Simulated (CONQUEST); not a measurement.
# PbS (Galena) under changes of volume

One of the cells (26.086 Å³/atom); the others are scaled copies at fixed shape and fractional positions:

```xyz
4
Lattice="4.1942 0.0000 0.0000 0.0000 4.1942 0.0000 0.0000 0.0000 5.9315" Properties=species:S:1:pos:R:3 pbc="T T T"
Pb    0.0000    0.0000    0.0000
Pb    2.0971    2.0971    2.9657
S     0.0000    0.0000    2.9657
S     2.0971    2.0971    0.0000
```

```yaml
Program: CONQUEST 1.3
Functional: PBEsol
Potentials_or_basis: PseudoDojo NC PBEsol, DZP, grid of 40 × 40 × 60 points
k_mesh: 6 × 6 × 5
Occupations: fermi-dirac, width 0.05 eV
Spin: no spin polarisation
```

```tsv
volume (Å³/atom)	energy over the lowest point (meV/atom)	pressure (GPa)
24.521	16.53	3.9
25.042	6.36	2.3
25.564	?	?
26.086	0.00	-0.3
26.607	2.80	-1.4
27.129	9.20	-2.5
27.651	18.76	-3.3
```

What does the run at 25.564 Å³/atom give?

Energy over the lowest point 1.10 meV/atom; pressure 1.0 GPa.

Worked out: A Birch-Murnaghan fit of order 3 (a polynomial in V^(-2/3)) to the other rows has its minimum at 25.96 Å³/atom with B0 = V·E''(V) = 61 GPa and B' = 4.1. It gives 1.01 meV/atom at 25.564 Å³/atom, against the run's 1.10, and -dE/dV = 1.0 GPa, against 1.0.

Energies are extrapolated to zero smearing.

Caveats: the basis of atomic orbitals isn't converged, which shifts pressures, moduli and gaps; the run breaks the cell's symmetry a little (some runs).

Cost: 7 timed runs behind this (PBEsol equation of state) needed 44 to 48 s of wall time each (median 46 s), on one thread of AMD EPYC 7R43 (Zen 3). Launch command: `OMP_NUM_THREADS=1 Conquest`. The hosts were shared, so the times are rough.
